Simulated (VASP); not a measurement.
## LiHF$_{2}$ in VASP 6.6.1, single-point calculation

INCAR

```
GGA = PE
LCHARG = .FALSE.
LREAL = .FALSE.
EDIFF = 1E-7
IBRION = -1
NSW = 0
NELM = 120
ISIF = 2
LWAVE = .FALSE.
ISMEAR = -1
SIGMA = 0.02
ENCUT = 600
NBANDS = 17
LASPH = .TRUE.
ALGO = Fast
PREC = Accurate
```

KPOINTS

```
KPOINTS created by Atomic Simulation Environment
0
Gamma
10 10 10
0 0 0
```

POSCAR

```
Li H  F
 1.0000000000000000
     1.4084060206100748    0.8131435951108500    4.1881345635032359
    -1.4084060206100748    0.8131435951108500    4.1881345635032359
     0.0000000000000000   -1.6262871902716998    4.1881345634935281
 Li  H   F
   1   1   2
Cartesian
  0.0000000000000000  0.0000000000000000  0.0000000000000000
 -0.0000000000000000 -0.0000000000249998  6.2822018452500012
  0.0000000000000000 -0.0000000000205760  5.1705322269010647
 -0.0000000000000001 -0.0000000000294237  7.3938714635989395
```

The recommended PBE PAW datasets give the neutral cell 18 valence electrons.

Command

```
mpirun -np 1 vasp_std
```

OSZICAR

```
N       E                     dE             d eps       ncg     rms          rms(c)
DAV:   1     0.911997014476E+02    0.91200E+02   -0.10626E+04  3968   0.119E+03
DAV:   2    -0.151146954181E+02   -0.10631E+03   -0.10364E+03  5142   0.276E+02
DAV:   3    -0.191284803058E+02   -0.40138E+01   -0.39933E+01  4906   0.473E+01
DAV:   4    -0.192236697333E+02   -0.95189E-01   -0.95099E-01  4688   0.781E+00
DAV:   5    -0.192263064010E+02   -0.26367E-02   -0.26365E-02  4619   0.104E+00    0.671E+00
RMM:   6    -0.179948431914E+02    0.12315E+01   -0.21028E+00  4343   0.103E+01    0.203E+00
RMM:   7    -0.179560095604E+02    0.38834E-01   -0.16232E-01  4986   0.313E+00    0.139E+00
RMM:   8    -0.179563144513E+02   -0.30489E-03   -0.49463E-02  4898   0.181E+00    0.328E-01
RMM:   9    -0.179556323341E+02    0.68212E-03   -0.11823E-02  5377   0.781E-01    0.143E-01
RMM:  10    -0.179556310294E+02    0.13047E-05   -0.11130E-03  5416   0.261E-01    0.143E-02
RMM:  11    -0.179556846156E+02   -0.53586E-04   -0.28171E-04  5886   0.132E-01    0.302E-02
RMM:  12    -0.179556890897E+02   -0.44742E-05   -0.12021E-04  5975   0.727E-02    0.176E-03
RMM:  13    -0.179556946523E+02   -0.55626E-05   -0.38326E-05  6369   0.361E-02    0.101E-03
RMM:  14    -0.179556969858E+02   -0.23335E-05   -0.15501E-05  6172   0.221E-02    0.357E-04
RMM:  15    -0.179556979460E+02   -0.96021E-06   -0.67268E-06  5887   0.142E-02    0.495E-04
RMM:  16    -0.179556983554E+02   -0.40935E-06   -0.27101E-06  5514   0.904E-03    0.131E-04
RMM:  17    -0.179556985200E+02   -0.16457E-06   -0.10953E-06  4928   0.570E-03    0.501E-05
RMM:  18    -0.179556985871E+02   -0.67095E-07   -0.47296E-07  4313   0.363E-03
   1 F= -.17955699E+02 E0= -.17955699E+02  d E =-.514215E-13
```

Standard output (part)

```
POSCAR found type information on POSCAR LiH F
 POSCAR found :  3 types and       4 ions
 LDA part: xc-table for (Slater+PW92), standard interpolation
 POSCAR, INCAR and KPOINTS ok, starting setup
 WAVECAR not read
 entering main loop
WARNING in EDDRMM: call to ZHEGV failed, returncode =   6  3     13
WARNING in EDDRMM: call to ZHEGV failed, returncode =   6  3      7
WARNING in EDDRMM: call to ZHEGV failed, returncode =   6  3      7
 num prob  num prob RMM:  15    -0.179556979460E+02   -0.96021E-06   -0.67268E-06  5887   0.142E-02    0.495E-04
WARNING in EDDRMM: call to ZHEGV failed, returncode =   8  4      5
 num prob  num prob WARNING in EDDRMM: call to ZHEGV failed, returncode =   6  3     14
 num prob WARNING in EDDRMM: call to ZHEGV failed, returncode =   8  4     14
 num prob RMM:  16    -0.179556983554E+02   -0.40935E-06   -0.27101E-06  5514   0.904E-03    0.131E-04
WARNING in EDDRMM: call to ZHEGV failed, returncode =   6  3     15
 num prob  num prob  num prob WARNING in EDDRMM: call to ZHEGV failed, returncode =   6  3     16
WARNING in EDDRMM: call to ZHEGV failed, returncode =   8  4      5
WARNING in EDDRMM: call to ZHEGV failed, returncode =   6  3      7
 num prob  num prob WARNING in EDDRMM: call to ZHEGV failed, returncode =   6  3     13
 num prob  num prob  num prob RMM:  17    -0.179556985200E+02   -0.16457E-06   -0.10953E-06  4928   0.570E-03    0.501E-05
...
```

From OUTCAR

```
k-points           NKPTS =    116   k-points in BZ     NKDIM =    116   number of bands    NBANDS=     17

   NELECT =      18.0000    total number of electrons

   dimension x,y,z NGX =    36 NGY =   36 NGZ =   36
   dimension x,y,z NGXF=    72 NGYF=   72 NGZF=   72

  energy-cutoff  :      600.00
  volume of cell :       28.78
      direct lattice vectors                 reciprocal lattice vectors
     1.408406021  0.813143595  4.188134564     0.355011263  0.204965848  0.079589929
    -1.408406021  0.813143595  4.188134564    -0.355011263  0.204965848  0.079589929
     0.000000000 -1.626287190  4.188134563     0.000000000 -0.409931696  0.079589929

 k-points in reciprocal lattice and weights: KPOINTS created by Atomic Simulation Env
   0.00000000  0.00000000  0.00000000       0.001
   0.10000000  0.00000000 -0.00000000       0.006
   0.20000000  0.00000000 -0.00000000       0.006
   0.30000000  0.00000000 -0.00000000       0.006
   0.40000000  0.00000000  0.00000000       0.006
   0.50000000  0.00000000  0.00000000       0.003
   0.10000000  0.10000000 -0.00000000       0.006
   0.20000000  0.10000000 -0.00000000       0.012
   ...

 E-fermi :  -1.3136

 k-point     1 :       0.0000    0.0000    0.0000
  band No.  band energies     occupation
      1     -42.0218      2.00000
      2     -23.4431      2.00000
      3     -21.6852      2.00000
      4      -8.1327      2.00000
      5      -2.2789      2.00000
      6      -2.2789      2.00000
      7      -2.1189      2.00000
      8      -2.1189      2.00000
      9      -2.0519      2.00000
     10       7.2339      0.00000
     11      12.0565      0.00000
     12      16.9652      0.00000
     13      17.8428      0.00000
     14      19.6561      0.00000
     15      19.6561      0.00000
     16      23.4975      0.00000
     17      23.4975      0.00000

 k-point     2 :       0.1000    0.0000   -0.0000
  band No.  band energies     occupation
      1     -42.0166      2.00000
      2     -23.4048      2.00000
      3     -21.6662      2.00000
      4      -8.0767      2.00000
      5      -2.6254      2.00000
      6      -2.3394      2.00000
      7      -2.3018      2.00000
      8      -2.1512      2.00000
      9      -2.0079      2.00000
     10       7.5565      0.00000
     11      12.4288      0.00000
     12      16.8981      0.00000
     13      17.5319      0.00000
     14      19.5996      0.00000
     15      19.6711      0.00000
     16      21.2514      0.00000
     17      23.5172      0.00000

 k-point     3 :       0.2000    0.0000   -0.0000
  band No.  band energies     occupation
      1     -42.0031      2.00000
      2     -23.3017      2.00000
      3     -21.6169      2.00000
      4      -7.9293      2.00000
      5      -3.3387      2.00000
      6      -2.6996      2.00000
      7      -2.4823      2.00000
      8      -2.2475      2.00000
      9      -2.0787      2.00000
     10       8.3621      0.00000
     11      13.4025      0.00000
     12      16.1541      0.00000
     13      17.3775      0.00000
     14      18.8770      0.00000
     15      19.4525      0.00000
     16      19.6969      0.00000
     17      23.4583      0.00000

 ...

  Total        2.2307567      2.2307567      4.2135079      0.0000000     -0.0000000      0.0000000
  in kB      124.1926190    124.1926190    234.5780651      0.0000000     -0.0000000      0.0000000
  external PRESSURE =     160.9877677 kB  Pullay stress =       0.0000000 kB

 POSITION                                       TOTAL-FORCE (eV/Angst)
 -----------------------------------------------------------------------------------
      0.00000      0.00000      0.00000        -0.000000      0.000000     -0.000000
      0.00000     -0.00000      6.28220         0.000000      0.000000     -0.000000
      0.00000     -0.00000      5.17053        -0.000000      0.000000     -0.140356
      0.00000     -0.00000      7.39387        -0.000000     -0.000000      0.140356
 -----------------------------------------------------------------------------------
    total drift:                               -0.000000      0.000000      0.000000

  FREE ENERGIE OF THE ION-ELECTRON SYSTEM (eV)
  ---------------------------------------------------
  free  energy   TOTEN  =       -17.9556985871 eV

  energy  without entropy=      -17.9556985871  energy(sigma->0) =      -17.95569859
```

It converged. Results: gap between bands v and c on the k mesh 9.08 eV; least direct gap on the k mesh 9.29 eV; pressure 16.1 GPa; largest force 0.14 eV/Å. Band v is the last that the valence electrons fill when counted band by band, and c is the next.

On sound settings PBE gives a gap of 9.08 eV on its mesh and a pressure of 16.4 GPa for the intended cell.

The run took about 1.9 min on one core of a shared host (Intel Xeon Platinum 8488C) and held 0.24 GiB at most.
